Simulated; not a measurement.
# NiPt: single point with PBE

NiPt:

```
Ni Pt
1.0
     2.94947    0.02541   -0.13015
     0.02541    2.65642   -0.03423
    -0.17185   -0.04520    3.60620
Ni Pt
1 1
Direct
  0.50743 0.49936 0.49066
  0.99257 0.00064 0.00934
```

The cell comes from a database or a generator and needn't be the stable form of this composition.

The cell isn't the ideal one: all atoms moved at random, sigma 0.05 Å a component, cell strained at random, sigma 0.06.

* Program: an electronic-structure code
* Task: single point
* Functional: PBE
* Potentials or basis: all-electron LAPW, scalar-relativistic
* Cutoff: 308 eV (chosen from the basis error)
* Basis error allowed: 0.001 eV/atom
* k mesh: 9 × 10 × 7
* Occupations: fermi-dirac, width 0.05 eV
* Spin: collinear spin, ferromagnetic start
* Starting moments: [1.0, 0.0] μB

```
Pressure               : -5.9 GPa
Largest force          : 0.347 eV/Å
Band gap on the k mesh : none (metal or under the smearing width)
Net moment             : 1.06 μB per cell
Absolute moment        : 1.16 μB per cell
Site moments           : Ni +0.77; Pt +0.33 μB
```

Forces on the atoms (eV/Å):
```
Ni   0.007  0.051  0.343
Pt  -0.007 -0.051 -0.343
```

Stress tensor (GPa, compression positive):
```
-12.92  -0.32   8.71
 -0.32   1.23   1.88
  8.71   1.88  -6.00
```

Levels at points of the mesh, in eV from the Fermi level:
Spin up:
```tsv
k point	band 27	band 28	band 29	band 30	band 31	band 32	band 33	band 34	band 35	band 36
(0.00, 0.00, 0.00)	-1.50	-0.85	-0.43	-0.17	0.04	3.48	9.19	10.53	13.08	16.77
(0.00, -0.50, 0.00)	-2.09	-2.05	-1.67	-1.51	0.54	2.90	11.11	11.90	13.44	14.30
```
Spin down:
```
            k point  band 26  band 27  band 28  band 29  band 30  band 31  band 32  band 33  band 34  band 35
 (0.00, 0.00, 0.00)    -1.44    -0.95    -0.39     0.09     0.65     0.66     3.49     9.23    10.71    13.12
(0.00, -0.50, 0.00)    -1.80    -1.61    -1.56    -1.02    -0.62     1.16     3.12    11.23    12.06    13.54
```

Wall time 2.2 min on 4 threads of Intel(R) Xeon(R) CPU @ 2.80GHz (Skylake/Cascade Lake) (shared host), peak memory 1.7 GiB.

The run has no spin-orbit coupling, so splittings on Pt are missing.
